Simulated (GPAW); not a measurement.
# TiNi (Pm-3m) in GPAW: notebook

Runs on TiNi. Level: PBE. Tasks: single point.

All numbers are computed with GPAW 26.7.0; they aren't measurements. Logs are shortened: lines on timing, memory, paths and dates and some standing lists are left out, and cuts for length are marked. The log counts tension as positive stress, the text compression.

**1. The structure**

It takes space group Pm-3m (No. 221, cubic). The conventional cell has a = 2.988 Å, b = 2.988 Å, c = 2.988 Å, α = 90.00°, β = 90.00°, γ = 90.00°. Ni (site symmetry m-3m) is surrounded by 8 Ti at 2.59 Å. Ti (site symmetry m-3m) has 8 Ni at 2.59 Å as nearest neighbours.

The cell comes from a database or a generator and needn't be the stable form of this composition.

**2. Single point, PBE, collinear spin, ferromagnetic start**

Contents of run.py:

```python
from ase.dft.bandgap import bandgap
from ase.io import read, write
from ase.units import Bohr, GPa
from gpaw import GPAW, PW
from gpaw.elf import elf_from_dft_calculation

atoms = read('TiNi.xyz')
atoms.set_initial_magnetic_moments([1.0, 1.0])

calc = GPAW(mode=PW(600),
            xc='PBE',
            kpts={'size': (9, 9, 9), 'gamma': True},
            occupations={'name': 'methfessel-paxton', 'order': 0, 'width': 0.023},
            nbands=27,
            convergence={'density': 1e-05, 'energy': 1e-05},
            maxiter=150,
            txt='gpaw.txt')
atoms.calc = calc
energy = atoms.get_potential_energy()
forces = atoms.get_forces()
stress = atoms.get_stress()
calc.write('gs.gpw')
write('result.traj', atoms)
print(f'Energy: {energy:.6f} eV')
print('Forces (eV/A):')
print(forces.round(4))
print('Stress (GPa):', (stress / GPa).round(3))
print('Moments:', calc.get_magnetic_moments().round(3))
print('Fermi level:', round(calc.get_fermi_level(), 4), 'eV')
print(f'Gap: {bandgap(calc)[0]:.4f} eV, direct: {bandgap(calc, direct=True)[0]:.4f} eV')

# fields on the real-space grid
write('density.cube', atoms, data=calc.get_pseudo_density() * Bohr**3)
write('potential.cube', atoms, data=calc.get_electrostatic_potential())
write('spin.cube', atoms, data=(calc.get_pseudo_density(spin=0) - calc.get_pseudo_density(spin=1)) * Bohr**3)
write('elf.cube', atoms, data=elf_from_dft_calculation(calc).data)
```

Contents of TiNi.xyz:

```xyz
2
Lattice="2.9880661300 0.0000000000 0.0000000000 0.0000000000 2.9880661300 0.0000000000 0.0000000000 0.0000000000 2.9880661300" Properties=species:S:1:pos:R:3 pbc="T T T"
Ni     0.0000000000      0.0000000000      0.0000000000
Ti     1.4940330650      1.4940330650      1.4940330650
```

Potentials or basis: GPAW PAW data sets (gpaw-data 1.2.1), pw.

Run with:

```sh
$ OMP_NUM_THREADS=1 python run.py
```

gpaw.txt:

```text
__  _  _
 | _ |_)|_||  |
 |__||  | ||/\| - 26.7.0

Input parameters:
  mode=PW(ecut=600.0),
  convergence={'density': 1e-05, 'energy': 1e-05},
  kpts=MonkhorstPack(size=(9, 9, 9), gamma=True),
  maxiter=150,
  nbands=27,
  occupations=Occupations(name='methfessel-paxton', order=0, width=0.023),
  xc=XC(name='PBE')

Diagonalizing LCAO Hamiltonian
Converting LCAO to pw mode
   .------.
  /|      |
 * |      |
 | |  Ti  |
 | .------.
 |/      /
 Ni-----*

Atoms  # Å, Bohr magnetons
|   | symbol |        x |        y |        z |    initial magnetic moments |
|---|--------|----------|----------|----------|-----------------------------|
| 0 |     Ni | 0.000000 | 0.000000 | 0.000000 | ( 0.0000,  0.0000,  1.0000) |
| 1 |     Ti | 1.494033 | 1.494033 | 1.494033 | ( 0.0000,  0.0000,  1.0000) |

Unit cell  # Å
| periodic |        x |        y |        z |  lengths |    angles |
|----------|----------|----------|----------|----------|-----------|
|      yes | 2.988066 | 0.000000 | 0.000000 | 2.988066 | 90.000000 |
|      yes | 0.000000 | 2.988066 | 0.000000 | 2.988066 | 90.000000 |
|      yes | 0.000000 | 0.000000 | 2.988066 | 2.988066 | 90.000000 |

Number of symmetries: 48
Symmetry operations  # r_c * U_cc + t_c -> r_c
|    | kind |            matrix            |
|----|------|------------------------------|
|  0 |  E   |  1, 0, 0,  0, 1, 0,  0, 0, 1 |
|  1 |  σ   |  1, 0, 0,  0, 1, 0,  0, 0,-1 |
|  2 |  σ   |  1, 0, 0,  0, 0, 1,  0, 1, 0 |
|  3 |  C4  |  1, 0, 0,  0, 0, 1,  0,-1, 0 |
|  4 |  C4  |  1, 0, 0,  0, 0,-1,  0, 1, 0 |
|  5 |  σ   |  1, 0, 0,  0, 0,-1,  0,-1, 0 |
|  6 |  σ   |  1, 0, 0,  0,-1, 0,  0, 0, 1 |
|  7 |  C2  |  1, 0, 0,  0,-1, 0,  0, 0,-1 |
|  8 |  σ   |  0, 1, 0,  1, 0, 0,  0, 0, 1 |
|  9 |  C2  |  0, 1, 0,  1, 0, 0,  0, 0,-1 |
| 10 |  C3  |  0, 1, 0,  0, 0, 1,  1, 0, 0 |
| 11 |  S6  |  0, 1, 0,  0, 0, 1, -1, 0, 0 |
| 12 |  S6  |  0, 1, 0,  0, 0,-1,  1, 0, 0 |
| 13 |  C3  |  0, 1, 0,  0, 0,-1, -1, 0, 0 |
| 14 |  C4  |  0, 1, 0, -1, 0, 0,  0, 0, 1 |
| 15 |  S4  |  0, 1, 0, -1, 0, 0,  0, 0,-1 |
| 16 |  C3  |  0, 0, 1,  1, 0, 0,  0, 1, 0 |
| 17 |  S6  |  0, 0, 1,  1, 0, 0,  0,-1, 0 |
| 18 |  σ   |  0, 0, 1,  0, 1, 0,  1, 0, 0 |
| 19 |  C4  |  0, 0, 1,  0, 1, 0, -1, 0, 0 |
| 20 |  C2  |  0, 0, 1,  0,-1, 0,  1, 0, 0 |
| 21 |  S4  |  0, 0, 1,  0,-1, 0, -1, 0, 0 |
| 22 |  S6  |  0, 0, 1, -1, 0, 0,  0, 1, 0 |
| 23 |  C3  |  0, 0, 1, -1, 0, 0,  0,-1, 0 |
| 24 |  S6  |  0, 0,-1,  1, 0, 0,  0, 1, 0 |
| 25 |  C3  |  0, 0,-1,  1, 0, 0,  0,-1, 0 |
| 26 |  C4  |  0, 0,-1,  0, 1, 0,  1, 0, 0 |
| 27 |  σ   |  0, 0,-1,  0, 1, 0, -1, 0, 0 |
| 28 |  S4  |  0, 0,-1,  0,-1, 0,  1, 0, 0 |
| 29 |  C2  |  0, 0,-1,  0,-1, 0, -1, 0, 0 |
| 30 |  C3  |  0, 0,-1, -1, 0, 0,  0, 1, 0 |
| 31 |  S6  |  0, 0,-1, -1, 0, 0,  0,-1, 0 |
| 32 |  C4  |  0,-1, 0,  1, 0, 0,  0, 0, 1 |
| 33 |  S4  |  0,-1, 0,  1, 0, 0,  0, 0,-1 |
| 34 |  S6  |  0,-1, 0,  0, 0, 1,  1, 0, 0 |
| 35 |  C3  |  0,-1, 0,  0, 0, 1, -1, 0, 0 |
| 36 |  C3  |  0,-1, 0,  0, 0,-1,  1, 0, 0 |
| 37 |  S6  |  0,-1, 0,  0, 0,-1, -1, 0, 0 |
| 38 |  σ   |  0,-1, 0, -1, 0, 0,  0, 0, 1 |
| 39 |  C2  |  0,-1, 0, -1, 0, 0,  0, 0,-1 |
| 40 |  σ   | -1, 0, 0,  0, 1, 0,  0, 0, 1 |
| 41 |  C2  | -1, 0, 0,  0, 1, 0,  0, 0,-1 |
| 42 |  C2  | -1, 0, 0,  0, 0, 1,  0, 1, 0 |
| 43 |  S4  | -1, 0, 0,  0, 0, 1,  0,-1, 0 |
| 44 |  S4  | -1, 0, 0,  0, 0,-1,  0, 1, 0 |
| 45 |  C2  | -1, 0, 0,  0, 0,-1,  0,-1, 0 |
| 46 |  C2  | -1, 0, 0,  0,-1, 0,  0, 0, 1 |
| 47 |  i   | -1, 0, 0,  0,-1, 0,  0, 0,-1 |

BZ-sampling:
  Number of BZ points: 729
  Number of IBZ points: 35

  Monkhorst-Pack size: [9, 9, 9]
  Monkhorst-Pack shift: [0, 0, 0]

K-points  # in reciprocal-cell coordinates
|     |                                coordinates |     weight |
|-----|--------------------------------------------|------------|
|   0 | (  0.00000000,   0.00000000,   0.00000000) | 0.00137174 |
|   1 | (  0.11111111,   0.00000000,   0.00000000) | 0.00823045 |
|   2 | (  0.11111111,   0.11111111,   0.00000000) | 0.01646091 |
|   3 | (  0.11111111,   0.11111111,   0.11111111) | 0.01097394 |
|   4 | (  0.22222222,   0.00000000,   0.00000000) | 0.00823045 |
|   5 | (  0.22222222,   0.11111111,   0.00000000) | 0.03292181 |
|   6 | (  0.22222222,   0.11111111,   0.11111111) | 0.03292181 |
|   7 | (  0.22222222,   0.22222222,   0.00000000) | 0.01646091 |
|   8 | (  0.22222222,   0.22222222,   0.11111111) | 0.03292181 |
|   9 | (  0.22222222,   0.22222222,   0.22222222) | 0.01097394 |
| ... |                                            |            |
|  34 | (  0.44444444,   0.44444444,   0.44444444) | 0.01097394 |

Plane wave coefficients: 905
Cutoff: 600.0 eV

Spin-components: 2 (collinear spins)
Bands:           27
Projectors:      12
Spin-degeneracy: 1
Datatype:        complex128

Parallelization:
  kpt:    1
  domain: 1
  band:   1

Density:
  Valence electrons: 28.0
  Components: 2
  Grid points: [18 18 18]
  Charge: 0.0  # |e|

Potential:
  Grid points: [18 18 18]

species:
  Ni:
    name:    Nickel
    Z:       28.0
    valence: 16
    core:    12
    charge:  0.0  # [|e|]
    compensation charges:
      type: gauss
      rc: 0.36  # [Å]
      lmax: 2
    cutoffs:
      filter: 2.14  # [Å]
      core: 1.98  # [Å]
    projectors
    | kind |    occ | energy [eV] | rcut [Å] |
    |------|--------|-------------|----------|
    |   4s |  2.000 |      -5.642 |    1.164 |
    |   3p |  6.000 |     -71.394 |    1.207 |
    |   4p |  0.000 |      -1.226 |    1.207 |
    |   3d |  8.000 |      -8.875 |    1.138 |
    |    s |        |      21.570 |    1.164 |
    |    d |        |      18.337 |    1.138 |

    Using partial waves for Ni as LCAO basis

  Ti:
    name:    Titanium
    Z:       22.0
    valence: 12
    core:    10
    charge:  0.0  # [|e|]
    compensation charges:
      type: gauss
      rc: 0.38  # [Å]
      lmax: 2
    cutoffs:
      filter: 2.23  # [Å]
      core: 1.02  # [Å]
    projectors
    | kind |    occ | energy [eV] | rcut [Å] |
    |------|--------|-------------|----------|
    |   3s |  2.000 |     -62.623 |    1.270 |
    |   4s |  2.000 |      -4.466 |    1.270 |
    |   3p |  6.000 |     -38.862 |    1.058 |
    |   4p |  0.000 |      -1.466 |    1.058 |
    |   3d |  2.000 |      -4.258 |    1.058 |
    |    d |        |      22.953 |    1.058 |

    Using partial waves for Ti as LCAO basis

Reference energy: -64592.012729  # eV

eigensolver:
  PPCG
  Converge bands: occupied
  niter=2

density mixing:
  MSR1-Mixer
  Pratt-step length: 0.05
  Maximum mixing coefficient: 0.75
  Old densities: 10
  SVD Regularization: 0.005
  Good broyden scale: 1.0
  Trust region scale: 1.0
  Backstep threshold: 4.0
  History deletion threshold: 6.0
  Fourier metric: weight=20.0, sigma=0.015

occupation numbers:
  Methfessel-Paxton:
    width: 0.0230  # eV
    order: 0

poisson solver:
  ecut: 4800.0  # eV

xc functional:
  name: PBE with 2 nearest neighbor stencil

convergence criteria:
- Maximum integral of absolute [dens]ity change: 1e-05 electrons / valence electron
- Maximum [total energy] change in last 3 cyles: 1e-05 eV / valence electron
- Maximum integral of absolute [eigenst]ate change: 4e-08 eV^2 / valence electron
maximum number of iterations: 150

SCF iterations
|iter     | |      energy | eigst |  dens |  magmom |
|---------|-|-------------|-------|-------|---------|
|iter:   1| |  -15.523872 | +0.04 |       |  +2.0044|
|iter:   2| |  -14.890986 | -2.34 | -0.91 |  +1.9285|
|iter:   3| |  -14.537437 | -2.42 | -1.03 |  +1.6730|
|iter:   4| |  -14.609320 | -2.83 | -1.30 |  +1.3403|
|iter:   5| |  -14.636051 | -3.23 | -1.44 |  +1.0655|
|iter:   6| |  -14.669225 | -3.05 | -1.74 |  +0.6776|
|iter:   7| |  -14.670507 | -4.38 | -2.18 |  +0.5564|
|iter:   8| |  -14.674171 | -4.25 | -2.37 |  +0.4164|
|iter:   9| |  -14.675532 | -4.43 | -2.54 |  +0.3317|
|iter:  10| |  -14.675453 | -5.41 | -2.76 |  +0.3709|
|iter:  11| |  -14.675515c| -5.49 | -3.15 |  +0.3472|
|iter:  12| |  -14.675522c| -6.60 | -3.65 |  +0.3568|
|iter:  13| |  -14.675514c| -6.35 | -3.51 |  +0.3460|
|iter:  14| |  -14.675514c| -7.82c| -4.85 |  +0.3457|
|iter:  15| |  -14.675514c| -7.98c| -5.04c|  +0.3460|

Converged in 15 steps
Energy contributions relative to reference atoms: (reference = -64592.012729)

Energy contributions:
  Kinetic:          12.484332
  Coulomb:         -11.074631
  Zero:              0.158974
  External:          0.000000
  Xc:              -16.243991
  Entropy:          -0.000396
  Spinorbit:         0.000000
  ----------------------------
  Free energy:     -14.675712
  Extrapolated:    -14.675514

dipole moment: (-6.155733, -6.155733, -6.155733)  # |e|*Ang

Total magnetic moment: (0.000000, 0.000000, 0.345996)

Local magnetic moments
|        x |        y |        z |
|----------|----------|----------|
| 0.000000 | 0.000000 | 0.144178 |  # Ni   0
| 0.000000 | 0.000000 | 0.128278 |  # Ti   1

Fermi level: 9.420
Eigenvalues  # (at kpt = [0.000, 0.000, 0.000])
| band index |      eig [eV] | occ [0-1] |      eig [eV] | occ [0-1] |
|------------|---------------|-----------|---------------|-----------|
|          0 |       -54.638 |     1.000 |       -54.484 |     1.000 |
|        ... |               |           |               |           |
|          5 |       -23.916 |     1.000 |       -23.776 |     1.000 |
|          6 |       -23.916 |     1.000 |       -23.776 |     1.000 |
|          7 |         1.485 |     1.000 |         1.575 |     1.000 |
|          8 |         5.396 |     1.000 |         5.563 |     1.000 |
|          9 |         5.396 |     1.000 |         5.563 |     1.000 |
|         10 |         7.366 |     1.000 |         7.455 |     1.000 |
[... 8 lines left out ...]
|         19 |        17.979 |     0.000 |        18.072 |     0.000 |
|         20 |        17.979 |     0.000 |        18.072 |     0.000 |
|        ... |               |           |               |           |
|         26 |        30.425 |     0.000 |        30.520 |     0.000 |

No gap
No difference between direct/indirect transitions

Forces  # eV/Ang
|        x |        y |        z |
|----------|----------|----------|
|  0.00000 |  0.00000 |  0.00000 |  # Ni   0
| -0.00000 | -0.00000 | -0.00000 |  # Ti   1

Stress tensor  # eV/Ang^3
|         x |         y |         z |
|-----------|-----------|-----------|
| -0.025498 |  0.000000 |  0.000000 |
|  0.000000 | -0.025498 |  0.000000 |
|  0.000000 |  0.000000 | -0.025498 |

# Writing to gs.gpw (mode='')
```

Run time: 53 s. Hardware: 1 thread of Arm Neoverse V1, shared host; peak memory 0.17 GiB.

Results:

| Property | Result |
| --- | --- |
| Free energy | -14.6757 eV |
| Pressure | 4.1 GPa |
| Band gap on the k mesh | none (metal or under the smearing width) |
| Net moment | 0.35 μB per cell |
| Site moments | Ni +0.14; Ti +0.13 μB |

Caveat: the stock nickel data set gives pressures a few GPa off other programs.

**3. Single point, PBE, collinear spin, ferromagnetic start**

Contents of run.py:

```python
from ase.dft.bandgap import bandgap
from ase.io import read, write
from ase.units import GPa
from gpaw import GPAW, PW

atoms = read('TiNi.xyz')
atoms.set_initial_magnetic_moments([1.0, 1.0])

calc = GPAW(mode=PW(600),
            xc='PBE',
            kpts={'size': (9, 9, 9), 'gamma': True},
            occupations={'name': 'methfessel-paxton', 'order': 0, 'width': 0.024},
            nbands=27,
            convergence={'density': 1e-05, 'energy': 1e-05},
            maxiter=150,
            txt='gpaw.txt')
atoms.calc = calc
energy = atoms.get_potential_energy()
forces = atoms.get_forces()
stress = atoms.get_stress()
calc.write('gs.gpw')
write('result.traj', atoms)
print(f'Energy: {energy:.6f} eV')
print('Forces (eV/A):')
print(forces.round(4))
print('Stress (GPa):', (stress / GPa).round(3))
print('Moments:', calc.get_magnetic_moments().round(3))
print('Fermi level:', round(calc.get_fermi_level(), 4), 'eV')
print(f'Gap: {bandgap(calc)[0]:.4f} eV, direct: {bandgap(calc, direct=True)[0]:.4f} eV')
```

TiNi.xyz is that of step 2.

Potentials or basis: GPAW PAW data sets (gpaw-data 1.2.1), pw.

Run with:

```sh
$ OMP_NUM_THREADS=1 python run.py
```

Run time: 53 s. Hardware: 1 thread of Arm Neoverse V1, shared host; peak memory 0.17 GiB.

Results (log left out):

| Quantity | Value |
| --- | --- |
| Free energy | -14.6757 eV |
| Pressure | 4.1 GPa |
| Band gap on the k mesh | none (metal or under the smearing width) |
| Net moment | 0.34 μB per cell |
| Site moments | Ni +0.14; Ti +0.13 μB |

Levels at points of the mesh, in eV from the Fermi level:
Spin up:
| k point | band 11 | band 12 | band 13 | band 14 | band 15 | band 16 | band 17 | band 18 |
| --- | --- | --- | --- | --- | --- | --- | --- | --- |
| (0.00, 0.00, 0.00) | -2.05 | -2.05 | -2.05 | 0.37 | 0.37 | 2.54 | 2.54 | 2.54 |
Spin down:
| k point | band 9 | band 10 | band 11 | band 12 | band 13 | band 14 | band 15 | band 16 | band 17 | band 18 |
| --- | --- | --- | --- | --- | --- | --- | --- | --- | --- | --- |
| (0.00, 0.00, 0.00) | -3.86 | -3.86 | -1.97 | -1.97 | -1.97 | 0.56 | 0.56 | 2.68 | 2.68 | 2.68 |

Caveat: the stock nickel data set gives pressures a few GPa off other programs.

[end of part 1 of 2]
